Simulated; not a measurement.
## LaZn: strain and displacement

```xyz
2
Lattice="3.7562 0.0000 0.0000 0.0000 3.7562 0.0000 0.0000 0.0000 3.7562" Properties=species:S:1:pos:R:3 pbc="T T T"
La    0.0000    0.0000    0.0000
Zn    1.8781    1.8781    1.8781
```

Atom numbers follow the list: La1, Zn2.

Conventional cell: a = 3.756 Å, b = 3.756 Å, c = 3.756 Å, α = 90.00°, β = 90.00°, γ = 90.00°. La (atom 1) has 8 Zn at 3.25 Å as nearest neighbours. Zn (atom 2) is surrounded by 8 La at 3.25 Å.

The cell is the one relaxed in the Materials Project (mp-2615), not relaxed further here; entries there can be hypothetical.

No spin–orbit coupling, which matters for the heavy atoms here.

Computed with DFT, PBE, all-electron LAPW, scalar-relativistic.

The runs use a Γ-centred 9×9×9 k mesh, Fermi–Dirac smearing of 0.08 eV, basis error target 0.5 meV/atom, no spin polarisation.

The unchanged cell is at 0.44 GPa, so energy changes include a term −P ΔV where the volume moves.

In a metal, stresses and small energies carry noise from the k mesh.

x, y and z are the Cartesian axes of the cell as listed; fractional coordinates follow a strain, and an engineering shear is twice the off-diagonal strain component.

With x and y strained by +1.5 %, z held: energy change +2 meV/atom; stress change (xx, yy, zz, yz, xz, xy) -1.50, -1.50, -1.06, 0.00, 0.00, 0.00 GPa, compression positive.

(1) With this change (equal xy, yz and zx engineering shear strains of +3 %), what becomes of the energy and stress?

With atom 2 (Zn) moved by (0.0693, 0.0693, 0.0693) Å: energy change +8 meV/atom; stress change (xx, yy, zz, yz, xz, xy) 0.16, 0.16, 0.16, 0.13, 0.13, 0.13 GPa, compression positive; change of the force on Zn2 (-0.148, -0.148, -0.148) eV/Å.

(2) What force constant does this one finite step give for Zn2 along its displacement (all its periodic images move with it)?

Results:

(1) Energy change +7 meV/atom; stress change (xx, yy, zz, yz, xz, xy) 0.11, 0.11, 0.11, -0.90, -0.90, -0.90 GPa, compression positive.

(2) k = −ΔF·u/|u|² = 2.13 eV/Å², so the force pulls the atom back.

Run times: 4 timed runs behind this (inputs of 2 atoms) took 13 to 45 s of wall time each, on one thread (processor not recorded). The program was a development build.
